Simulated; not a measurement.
Computed with DFT r2SCAN, scalar-relativistic, plane waves, PAW. All cells share a 500 eV cutoff and Γ-centred k meshes spaced at most 0.3 Å⁻¹ (0.19 for metals, 2π included).

These are static lattice energies at zero pressure. Larger cells and other orderings weren't all tried, so the list isn't exhaustive. For metals, differences of a few meV/atom aren't resolved. No run is spin-polarised.

Which is lower for TiRh3, the Cu3Au (L1_2) or the BiF3 (D0_3) structure, and by how much?

The Cu3Au (L1_2) structure, by 390 meV/atom. It takes 13.9 Å³/atom against 14.4.

Which is lower for TiRh3, the Cu3Au (L1_2) or the A15 structure, and by how much?

The Cu3Au (L1_2) structure, by 396 meV/atom. It takes 13.9 Å³/atom against 14.5.

Cost: 6 of the runs behind this (r2SCAN cell relaxation) took 35 s to 2.2 min of wall time each (median 82 s), on 1 to 2 threads of Arm Neoverse V1 or Arm Neoverse V2 (where recorded). Some hosts were shared, and the program was a development build.
